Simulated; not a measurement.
# Relaxing SnPt₃

**The experiment.** The Crystallography Open Database holds a cell as deposited of cubic SnPt3 (space group Pm-3m), temperature not stated (1981): a = 4.000 Å, 16.00 Å³/atom.

Method: PBE, scalar-relativistic; no spin polarisation; PAW, 420 eV, 8×8×8 k-mesh, Gaussian smearing of 0.05 eV. The datasets are the program's generated set soft_2.

The chain of runs began from a cell as deposited in COD, expanded in volume.

Starting cell, 1 % over the database's volume:

```
CELL_PARAMETERS angstrom
4.01329 0.00000 0.00000
0.00000 4.01329 0.00000
0.00000 0.00000 4.01329
ATOMIC_POSITIONS crystal
Sn 0.00000 0.00000 0.00000
Pt 0.00000 0.50000 0.50000
Pt 0.50000 0.00000 0.50000
Pt 0.50000 0.50000 0.00000
```

The first steps of the search for zero pressure:

```csv
run,level,k-mesh,kind,V (Å³/atom),P (GPa),gap on the mesh (eV)
1,PBE,8×8×8,fixed cell,16.16,7.7,metal
2,PBE,8×8×8,fixed cell,16.99,-2.8,metal
```

(1) At which volume does PBE reach zero pressure?

Answer:

(1) 16.74 Å³/atom, about 3.6 % over the start.

The steps that followed:

```csv
run,level,k-mesh,kind,V (Å³/atom),P (GPa),E − E(final) (meV/atom),gap on the mesh (eV)
3,PBE,8×8×8,fixed cell,16.74,0.0,0.0,metal
```

The final structure (symmetry read at 0.01 Å). It takes space group Pm-3m (No. 221, cubic). Conventional cell: a = 4.061 Å, b = 4.061 Å, c = 4.061 Å, α = 90.00°, β = 90.00°, γ = 90.00°. Around Sn (site symmetry m-3m) lie 12 Pt at 2.87 Å. Around Pt (site symmetry 4/mmm) lie 4 Sn at 2.87 Å and 8 Pt at 2.87 Å. (Neighbours are counted to 15 % beyond the shortest distance.)

- At the final geometry the gap, band path included, is zero (metallic).
- The equation of state gives B0 = 198 GPa and B0′ = 5.6.
- Against the elements' standard states, run alike and uncorrected, the formation energy is -0.38 eV/atom.

**Comparison.** The computed cell (4.061 Å, 16.74 Å³/atom) differs from the database's by +4.6 % in volume, about +1.5 % in length. PBE usually overestimates volumes by a few per cent. Spin–orbit coupling, left out, also moves the volume of such heavy elements' compounds.

Spin–orbit coupling, which matters for such heavy elements, is left out.

Run times: 11 of the runs behind this (PBE single point; inputs of 4 atoms) needed 0.66 to 7.1 s of wall time each (median 0.71 s), on 4 threads of AMD EPYC 9R45 (Zen 5). Launch command: `dft run input.yaml --threads 4 --pin off --max-ram 7168MiB --backend cpu --events-out ev --progress --plain --runs-dir out`. The hosts were shared, and the program was a development build.
